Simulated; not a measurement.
Does relaxation matter for the field gradients of SiP₂O₇?

Start: a computed structure from the Materials Project (it need not be an observed phase), atoms as given.

```xyz
20
Lattice="4.7133 0.0000 0.0000 -2.3566 4.0818 0.0000 0.0000 0.0000 11.9971" Properties=species:S:1:pos:R:3 pbc="T T T"
Si    0.0000    0.0000    5.9985
Si    0.0000    0.0000    0.0000
P     2.3566    1.3606    4.5564
P     0.0000    2.7212    7.4407
P     0.0000    2.7212   10.5550
P     2.3566    1.3606    1.4421
O     0.4717    1.3483    7.0313
O     0.9531    3.8162    7.0313
O     1.8849    2.7335    1.0328
O     1.4036    0.2656    4.9658
O     2.3566    1.3606    2.9993
O     3.7815    1.0827    1.0328
O     0.9531    3.8162   10.9643
O     3.7815    1.0827    4.9658
O    -1.4248    2.9991    7.0313
O     1.4036    0.2656    1.0328
O     0.4717    1.3483   10.9643
O    -1.4248    2.9991   10.9643
O     1.8849    2.7335    4.9658
O     0.0000    2.7212    8.9978
```

Atoms are numbered from 1 in the order listed; like atoms form one site, named after its first atom.

Method: Kohn–Sham DFT, PBE, plane waves and PAW (field gradients read without the response of the frozen cores, which leaves them typically 4 to 6 % off), scalar-relativistic, 420 eV cutoff, Γ-centred 6×6×2 k-points, Fermi–Dirac smearing 0.02 eV.

The largest force at the start is 0.67 eV/Å. Relaxing the ions at fixed cell moves them by 0.042 Å at most (atom 7, O) and 0.033 Å rms.

```
site  atom  moved (Å)                         first shell before                          first shell after  V_zz before (10²¹ V/m²)  η before
  Si     1      0.000                              6 O at 1.76 Å                              6 O at 1.77 Å                     0.19      0.00
   P     3      0.008                         4 O at 1.51–1.56 Å                         4 O at 1.52–1.56 Å                     4.25      0.00
  O7     7      0.042  1 P at 1.51 Å, 1 Si at 1.76 Å, angle 140°  1 P at 1.52 Å, 1 Si at 1.77 Å, angle 138°                    12.37      0.25
 O11    11      0.000                  2 P at 1.56 Å, angle 180°                  2 P at 1.56 Å, angle 180°                    16.31      0.00
```

**Question.** What are V_zz and η after the relaxation?

**Answer.** 

```tsv
site	atom	V_zz after	η after	change of V_zz
Si	1	0.17	0.00	-0.02
P	3	4.21	0.00	-0.04
O7	7	12.53	0.30	+0.16
O11	11	16.58	0.00	+0.27
```

The largest change of V_zz is on O11, from 16.31 to 16.58. The whole tensor moves most on O7, by 0.75 along its most changed direction. In per cent, |V_zz| changes by -1 on P, +1 to +2 on O (all sites that start above 0.5).

After: At this cell the principal stresses reach 6 GPa in size with PBE, which can matter for small gradients.

Time and hardware: of two timed runs behind this (inputs of 20 atoms), the shorter needed 17 s of wall time and the longer 57 s, on one thread of Intel Xeon Platinum 8488C (Sapphire Rapids). Launch command: `dft run input.yaml --threads 1 --pin off --max-ram 3072MiB --backend cpu --events-out ev --progress --plain --runs-dir out`. The hosts were shared with other jobs. The program was a development build.
